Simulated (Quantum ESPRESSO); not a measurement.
**TiRh under changes of volume**

One of the cells (14.955 Å³/atom); the others are scaled copies at fixed shape and fractional positions:

```xyz
2
Lattice="2.9880 0.0000 0.0000 0.0000 2.9880 0.0000 0.0000 0.0000 3.3500" Properties=species:S:1:pos:R:3 pbc="T T T"
Rh    0.0000    0.0000    0.0000
Ti    1.4940    1.4940    1.6750
```

* Program: Quantum ESPRESSO 7.5
* Functional: r2SCAN
* Potentials or basis: SG15 PBE 1.2
* Cutoff: 952 eV
* Density cutoff: 3810 eV
* k mesh: 6 × 6 × 5
* Occupations: fermi-dirac, width 0.05 eV
* Spin: no spin polarisation

| volume (Å³/atom) | energy over the lowest point (meV/atom) | pressure (GPa) |
| --- | --- | --- |
| 14.057 | 20.86 | 10.6 |
| 14.356 | 5.85 | 5.4 |
| 14.656 | 0.00 | 0.8 |
| 14.955 | 2.35 | -3.3 |
| 15.254 | ? | ? |
| 15.553 | 28.30 | -10.3 |
| 15.852 | 50.44 | -13.3 |

**Question.** What does the run at 15.254 Å³/atom give?

**Answer.** Energy over the lowest point 12.05 meV/atom; pressure -7.0 GPa.

Worked out: A Birch-Murnaghan fit of order 3 (a polynomial in V^(-2/3)) to the other rows has its minimum at 14.71 Å³/atom with B0 = V·E''(V) = 211 GPa and B' = 4.4 at fixed shape and positions, which overstates the stiffness. It gives 12.04 meV/atom at 15.254 Å³/atom, against the run's 12.05, and -dE/dV = -7.0 GPa, against -7.0.

Energies are extrapolated to zero smearing.

Caveats: all runs use coarse meshes; the potentials were made for another functional, which shifts forces and pressure.

Timing: 7 timed runs behind this (r2SCAN single point; inputs of 2 atoms) needed 76 s to 1.8 min of wall time each (median 89 s), on 2 MPI ranks of Intel Xeon Platinum 8488C (Sapphire Rapids). Launch command: `OMP_NUM_THREADS=1 mpirun -n 2 pw.x -nk 2 -in pw.in > pw.out`. The hosts were shared with other jobs, which can slow a run.
